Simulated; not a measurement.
Fe-57 Mössbauer parameters in Fe3PO7

Cell: a COD entry.

Space group R3m:H (No. 160); a = 8.0060, c = 6.8630 Å, γ = 120.00°.

```csv
site,Wyckoff,site symmetry,x,y,z
Fe,9b,.m,0.1303,0.8697,0.4092
P,3a,3m,0.0000,0.0000,0.0000
O5,3a,3m,0.0000,0.0000,0.2289
O6,9b,.m,0.8742,0.1258,0.5153
O9,9b,.m,0.2297,0.7703,0.6033
```

One atom of each set is listed; the run and its k-mesh use a cell of 11 atoms with edges of 5.16, 5.16, 5.16 Å.

The numbers come from a DFT calculation (PBE, plane waves and PAW, scalar-relativistic, collinear spin, 420 eV cutoff, Γ-centred 6×6×6 k-points, Fermi–Dirac smearing 0.02 eV). Start moments as typed (μB): 5 on each Fe, none on the rest. The program fits them to the shells of the files, so those used differ somewhat.

Isomer shifts (against α-Fe) follow from the electron density at the nucleus, δ = α(ρ − ρ₀), with α = -0.366 mm s⁻¹ a₀³ and ρ₀ = 14904.00 a₀⁻³ from a line fitted to 10 measured compounds at this level of theory (rms miss 0.11 mm/s). ΔE_Q = ½eQV_zz(1 + η²/3)^½ with Q = 0.160 b for the 14.4 keV state. B_c is the Fermi-contact field along the atom's own moment; orbital and dipolar fields are not included.

**Question.** Where do the absorption lines lie when the magnetic splitting is averaged out (above the ordering temperature, with the gradients of this state)?

**Answer.** Fe (3 atoms a cell): δ = 0.45, |ΔE_Q| = 1.00 mm/s, a doublet at -0.05 and 0.95 mm/s.

**Question.** And the six lines of Fe from the contact field alone, leaving the quadrupole term aside?

**Answer.** With |B_c| = 21.7 T and nuclear moments 0.090604 and -0.15532 μN the lines lie at -3.06, -1.58, -0.11, 1.00, 2.48, 3.95 mm/s, in the ratio 3:2:1:1:2:3 for a powder. High-spin Fe(III) in oxides shows about 50 T, so a measured sextet would be far wider.

At this cell the PBE pressure is 10 GPa, so with PBE the cell would grow if it were relaxed. The entry's cell may itself be off. The largest force is 1.7 eV/Å, so the atoms aren't at the calculated equilibrium and relaxing them would move these values. Runs of this kind can end above the lowest electronic state. With a gap of 0.15 eV under a smearing of 0.02 eV the band edges are partly filled, so small gradients can hang on the smearing and the k-mesh. With these PAW files V_zz is typically within 2 to 3 % of all-electron values, but misses above 10 % occur on Fe. All moments are parallel here, as the start or the cell imposes; many such compounds order antiparallel, where fields and spin densities carried over to other atoms largely cancel. The magnetic order is the one that the run reached from its start moments, not necessarily the measured one; the program found signs of a lower order. Semilocal functionals underestimate the core's spin polarisation, so contact fields of ionic iron come out too small in magnitude. On Fe B_c is a small difference of large parts, and can be wrong severalfold and even in sign.

Hardware: 4 threads of Intel Xeon 6975P-C (Granite Rapids) (x86_64; 48 cores open to the job, memory cap 10.0 GiB, no GPU), a shared host with a load of 0.7 a core. Wall time 25 s, CPU time 81 s, peak memory 0.78 GiB.
